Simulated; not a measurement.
LuAlO₃, space group R-3c, a report of symmetry and cells

Program: an electronic-structure code, Python API.

Run as a notebook:

```python
import dft as az
import numpy as np
```

```python
structure = (
    az.Lattice.from_parameters(5.255644, 5.255644, 12.603466, alpha=90, beta=90, gamma=120)
    .space_group(167)
    .atom("Lu", (1 / 3, 2 / 3, 0.416667))
    .atom("Al", (0.0, 0.0, 0.0))
    .atom("O", (2 / 3, 0.920162, 0.083333))
    .primitive()
)
```

```python
[site.symbol for site in structure.resolved().sites]
```

    DeckWarning: atom 0 (Lu): snapped [0.3333333333333333, 0.6666666666666666, 0.416667] → [0.3333333333333333, 0.6666666666666667, 0.4166666666666667] within snap_tolerance 1e-3; before the move an operation that keeps the special position carried it 8.40e-6 Å, the largest such distance
    DeckWarning: atom 2 (O): snapped [0.6666666666666666, 0.920162, 0.083333] → [0.6666666666666667, 0.920162, 0.08333333333333333] within snap_tolerance 1e-3; before the move an operation that keeps the special position carried it 8.40e-6 Å, the largest such distance
    ['Lu', 'Lu', 'Al', 'Al', 'O', 'O', 'O', 'O', 'O', 'O']

```python
read = structure.crystallographic_orbits()
print("group", read["space_group"], read["hermann_mauguin"], "conventional content", read["formula"])
print("orbits:", [orbit["symbol"] + " " + str(orbit["wyckoff"]) for orbit in read["orbits"]])
for pair in read["least_distances"]:
    print(f"  shortest {pair['first']}-{pair['second']}: {pair['distance_ang']:.3f} A")
print("atoms in the primitive and conventional cells:", len(structure.primitive().resolved().sites), len(structure.conventional().resolved().sites))
built = structure.resolved()
vectors = np.array(built.lattice.vectors)
print("cell vectors (A)")
print(vectors.round(4) + 0.0)
for index, site in enumerate(built.sites):
    print(index, site.symbol, np.round(site.position, 4) + 0.0)
```

    DeckWarning: atom 0 (Lu): snapped [0.3333333333333333, 0.6666666666666666, 0.416667] → [0.3333333333333333, 0.6666666666666667, 0.4166666666666667] within snap_tolerance 1e-3; before the move an operation that keeps the special position carried it 8.40e-6 Å, the largest such distance
    DeckWarning: atom 2 (O): snapped [0.6666666666666666, 0.920162, 0.083333] → [0.6666666666666667, 0.920162, 0.08333333333333333] within snap_tolerance 1e-3; before the move an operation that keeps the special position carried it 8.40e-6 Å, the largest such distance
    group 167 R-3c conventional content Lu6Al6O18
    orbits: ['Lu 6a', 'Al 6b', 'O 18e']
      shortest Lu-Lu: 3.690 A
      shortest Lu-Al: 3.151 A
      shortest Lu-O: 2.171 A
      shortest Al-Al: 3.690 A
      shortest Al-O: 1.901 A
      shortest O-O: 2.631 A
    atoms in the primitive and conventional cells: 10 30
    cell vectors (A)
    [[ 2.6278  1.5172  4.2012]
     [-2.6278  1.5172  4.2012]
     [ 0.     -3.0343  4.2012]]
    0 Lu [0.75 0.75 0.75]
    1 Lu [0.25 0.25 0.25]
    2 Al [0. 0. 0.]
    3 Al [0.5 0.5 0.5]
    4 O [0.75   0.3368 0.1632]
    5 O [0.25   0.6632 0.8368]
    6 O [0.6632 0.8368 0.25  ]
    7 O [0.1632 0.75   0.3368]
    8 O [0.3368 0.1632 0.75  ]
    9 O [0.8368 0.25   0.6632]

The structure comes from a database and needn't be a stable phase.

The run behind this (10 atoms in its input) needed 0.5 s of wall time on one thread of Arm Neoverse V1. The host was shared with other jobs. The program was a development build.
